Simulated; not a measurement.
# Two runs on LaSe

The cell comes from COD entry 9008662, which wasn't checked; take it as a given geometry.

First run: DFT, r2SCAN, PAW with the program's default frozen-core files, scalar-relativistic.

Command: `dft run input.yaml --threads 1 --pin off --max-ram 2048MiB --backend cpu --events-out ev --progress --plain --runs-dir out` The run took about 20 s on 1 thread of a shared machine.

```yaml
crystal:
  lattice:
    - [0.0, 3.03, 3.03]
    - [3.03, 0.0, 3.03]
    - [3.03, 3.03, 0.0]
  atoms:
    - { symbol: La, position: [0.0, 0.0, 0.0] }
    - { symbol: Se, position: [0.5, 0.5, 0.5] }
kpoints:
  mp_grid: { grid: [7, 7, 7] }
scf:
  occupations: { method: fermi_dirac, width: 0.02 }
hamiltonian:
  xc: r2scan
  pseudopotentials: { kind: paw }
output:
  forces: true
  stress: true
  efg: { contact_densities: true }
relax:
  f_tol: 0.005
  max_steps: 80
  cell: {}
```

Result: converged; relaxed volume 28.485 Å³/atom; 35 SCF iterations in all.

No spin–orbit coupling, which matters for the heavy atoms here.

The input is then changed:

```diff
@@ -10,5 +10,5 @@
   mp_grid: { grid: [7, 7, 7] }
 scf:
-  occupations: { method: fermi_dirac, width: 0.02 }
+  occupations: { method: tetrahedron }
 hamiltonian:
   xc: r2scan
@@ -22,3 +22,5 @@
   max_steps: 80
   cell: {}
+basis:
+  ecutwfc: "22.0 Ry"
```

Task: Predict the outcome of the changed run.

Result: It converged; energy at zero smearing +39.4 meV/atom from the first run; relaxed volume 28.486 Å³/atom; 60 SCF iterations in all.
